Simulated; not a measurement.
Take a crystal in which S has been replaced by Te on all its sites, with the cell rescaled by a rough guess (in some cases also distorted within its space group) and nothing relaxed:

```yaml
crystal:
  lattice:
    - [4.03556, 0.00000, 0.00000]
    - [-2.01778, 3.49490, 0.00000]
    - [0.00000, 0.00000, 6.03253]
  atoms:
    - { symbol: Pt, position: [0.33333, 0.66667, 0.07264] }
    - { symbol: Se, position: [0.00000, 0.00000, 0.73694] }
    - { symbol: Te, position: [0.66667, 0.33333, 0.19043] }
```

Computed with DFT PBEsol, scalar-relativistic, plane waves, PAW.

Settings: cutoff 420 eV, Γ-centred mesh 12×12×8 on the computed 3-atom cell, Gaussian smearing of 0.10 eV; no spin polarisation.

**Question.** Will this cell want to expand or contract, and how hard?

**Answer.** The pressure is 1.9 GPa (positive in compression), so the cell would expand.

**Question.** Is it a metal on this mesh?

**Answer.** Yes, a band crosses the Fermi level.

**Question.** What is its energy against the elements in their standard states?

**Answer.** +0.501 eV/atom at this unrelaxed geometry, with the elements in the same functional.

Spin-orbit coupling is left out, which matters for the bands of heavy elements. The cell holds layers, and where no dispersion correction was added their binding is poorly described.

Run times: 4 timed runs behind this took 1.6 to 69 s of wall time each, on 1 to 4 threads (processor not recorded). Among them: PBEsol single point, 69 s on one thread. Launch command of the longest: `dft run input.yaml --threads 1 --pin off --max-ram 1331MiB --backend cpu --events-out ev --progress --plain --runs-dir out`. The program was a development build.
